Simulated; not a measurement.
Collinear states of YCoC

Method: DFT r2SCAN, scalar-relativistic, plane waves, PAW.

```
Y Co C
1.0
     3.62714    0.00000    0.00000
     0.00000    3.62714    0.00000
     0.00000    0.00000    6.91468
Y Co C
2 2 2
Direct
  0.00000 0.00000 0.75000
  0.00000 0.00000 0.25000
  0.50000 0.50000 0.00000
  0.50000 0.50000 0.50000
  0.50000 0.00000 0.50000
  0.00000 0.50000 0.00000
```

The plane-wave cutoff is 500 eV. The Γ-centred k-mesh is 10×10×6, the occupation rule is Gaussian smearing, 0.1 eV and the list of starting moments (μB, in atom order) is 0 0 3 3 0 0. The check for lower electronic states after the SCF is off.

All runs keep this geometry, which isn't relaxed for the lowest state (largest force there 0.000 eV/Å, pressure 0.5 GPa) and needn't be a stable compound; relaxing each order can shift differences of a few meV. r2SCAN tends to overstate moments in metals, so a weak moment here may be absent in the real material. Site moments are spin moments in atom-centred spheres that scale with the neighbour distance. The states are those that the runs reached from these starts; a lower one can exist. No antiferromagnetic start is among these.

```
        start ends energy above lowest (meV/atom) site moments (μB) gap on mesh (eV) P (GPa)
      no spin non-magnetic                            42.4     none over 0.05             metal     -2.5
ferromagnetic ferromagnetic                            0.00      Co +1.17 (×2) metal      0.5
```

Cost: 2 runs of about 3.3 core-minutes in all, on Arm Neoverse V2 (shared hosts).